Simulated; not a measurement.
# Calculated gradients around a point defect for SiO2 with Al replacing Si

Defect: Al replacing Si, cell charge -1, 54 atoms; a supercell of SiO2 (quartz type, P3_221) built from a measured structure from the Crystallography Open Database (COD), with the ions relaxed around the defect (PBE).

Space group C2 (No. 5); a = 8.5154, b = 14.7491, c = 10.8168 Å.

| site | Wyckoff | site symmetry | x | y | z |
| --- | --- | --- | --- | --- | --- |
| Al | 2b | 2 | 0.5000 | 0.3489 | 0.5000 |
| Si2 | 2a | 2 | 0.5000 | 0.3438 | 0.0000 |
| Si3 | 2b | 2 | 0.5000 | 0.0106 | 0.5000 |
| Si4 | 2a | 2 | 0.5000 | 0.0133 | 0.0000 |
| Si5 | 2b | 2 | 0.5000 | 0.6787 | 0.5000 |
| Si6 | 2a | 2 | 0.5000 | 0.6755 | 0.0000 |
| Si7 | 4c | 1 | 0.7668 | 0.0771 | 0.6639 |
| Si8 | 4c | 1 | 0.7664 | 0.0765 | 0.1658 |
| Si9 | 4c | 1 | 0.2686 | 0.2448 | 0.6677 |
| Si10 | 4c | 1 | 0.2656 | 0.2440 | 0.1690 |
| Si11 | 4c | 1 | 0.2731 | 0.9120 | 0.6662 |
| Si12 | 4c | 1 | 0.2681 | 0.9102 | 0.1678 |
| O19 | 4c | 1 | 0.8494 | 0.9168 | 0.4441 |
| O20 | 4c | 1 | 0.8646 | 0.9080 | 0.9409 |
| O21 | 4c | 1 | 0.3602 | 0.0754 | 0.4482 |
| O22 | 4c | 1 | 0.3642 | 0.0788 | 0.9445 |
| O23 | 4c | 1 | 0.3631 | 0.7423 | 0.4428 |
| O24 | 4c | 1 | 0.3638 | 0.7395 | 0.9422 |
| O25 | 4c | 1 | 0.4335 | 0.2805 | 0.6204 |
| O26 | 4c | 1 | 0.4286 | 0.2799 | 0.1087 |
| O27 | 4c | 1 | 0.4437 | 0.9485 | 0.6164 |
| O28 | 4c | 1 | 0.4303 | 0.9488 | 0.1087 |
| O29 | 4c | 1 | 0.4325 | 0.6143 | 0.6105 |
| O30 | 4c | 1 | 0.4327 | 0.6104 | 0.1090 |
| O31 | 4c | 1 | 0.6981 | 0.8094 | 0.7789 |
| O32 | 4c | 1 | 0.7003 | 0.8103 | 0.2769 |
| O33 | 4c | 1 | 0.2151 | 0.9739 | 0.7838 |
| O34 | 4c | 1 | 0.2066 | 0.9771 | 0.2770 |
| O35 | 4c | 1 | 0.7039 | 0.1436 | 0.7739 |
| O36 | 4c | 1 | 0.7116 | 0.1425 | 0.2767 |

One atom of each set is listed; the run and its k-mesh use a cell of 54 atoms with edges of 8.52, 8.52, 10.82 Å.

Computed with an electronic-structure code: DFT, PBE, plane waves and PAW (field gradients read without the response of the frozen cores, which leaves them typically 4 to 6 % off), scalar-relativistic, 420 eV cutoff, Γ-centred 3×3×2 k-points, Fermi–Dirac smearing 0.01 eV, cell charge -1.

C_Q = eQV_zz/h, which is 24.18 MHz for Q = 1 b and V_zz = 10²¹ V/m²; η = (V_xx − V_yy)/V_zz.

Moments used: Q(27Al) = 146.6 mb; Q(17O) = -25.58 mb. A dash for C_Q marks nuclei without such a moment.

(1) What gradients do the nuclei at and around the defect feel?

## Answers

(1) The run is not spin-polarised.

```
site  atoms alike  distance (Å)  to the next image (Å)  V_zz (10²¹ V/m²)     η  C_Q (MHz)
  Al            1          0.00                   8.52             -0.38  0.98      -1.36
 O19            2          1.74                   7.06              6.61  0.33      -4.09
 O25            2          1.74                   7.47              6.73  0.30      -4.16
Si11            2          3.08                   6.51             -2.40  0.37          –
 Si9            2          3.09                   6.53             -2.71  0.09          –
 O23            2          3.52                   5.68              9.74  0.21      -6.03
 O22            2          6.35                   6.65              9.34  0.27      -5.77
 Si4            1          7.30                   7.30             -0.54  0.42          –
```

The nearest sites are listed, then the nearest (where missing) and the farthest of each element: 8 of 30 sites, with |V_zz| up to 9.95 on the others.

In the pure host the sites of O and Si aren't cubic and carry a gradient already, which isn't given here, so their values aren't the defect's effect alone.

The impurity has 4 O at 1.74 Å.

The defect repeats with the cell of 54 atoms, so it feels its images. O22 and Si4 lie about as near to a second image as to the first, so V_zz and η there (zeros too) aren't those beside a lone defect. The relaxation keeps the site symmetry 2 of the start, so the impurity can move only along its axis; a start off the site could end lower. A uniform background compensates the cell's charge. Where η is near 1 the sign of V_zz means little.

The run behind this (54 atoms in its input) took 75 s (wall time) on 4 threads of AMD EPYC 9R45 (Zen 5), with a peak memory of 3.3 GiB. The command was `dft run input.yaml --threads 4 --pin off --max-ram 8192MiB --backend cpu --events-out ev --progress --plain --runs-dir out`. The machine was shared, so the time is rough. The program was a development build.
